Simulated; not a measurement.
Te2Mo: the effect of functional

The system is Te2Mo, a slab with vacuum.

```
Te Mo
1.0
     3.53634    0.00000    0.00000
    -1.76817    3.06256    0.00000
     0.00000    0.00000   17.40644
Te Mo
2 1
Direct
  0.33333 0.66667 0.10214
  0.33333 0.66667 0.89786
  0.00000 0.00000 0.00000
```

The cell isn't the ideal one: volume scaled by 0.98.

Alike in all runs:

- Program: an electronic-structure code
- Task: single point
- Potentials or basis: all-electron LAPW, scalar-relativistic
- Cutoff: 243 eV (chosen from the basis error)
- Basis error allowed: 0.002 eV/atom
- k mesh: 9 × 9 × 2
- Occupations: fermi-dirac, width 0.05 eV
- Spin: no spin polarisation

```csv
functional,gap on the mesh (eV),largest force (eV/Å)
LDA,1.08,0.13
PBEsol,1.08,0.12
r2SCAN,?,?
```

Question: What does the run with functional r2SCAN give?

Answer: gap on the mesh 1.16 eV; largest force 0.30 eV/Å.

Caveats: spin-orbit coupling is left out, which moves the levels of the heavy elements.

A k mesh can miss the band edges.

Time and hardware: 3 timed runs behind this (inputs of 3 atoms) took 31 to 48 s of wall time each, on 2 threads of Arm Neoverse V1 or Arm Neoverse V2. The hosts were shared, and the program was a development build.
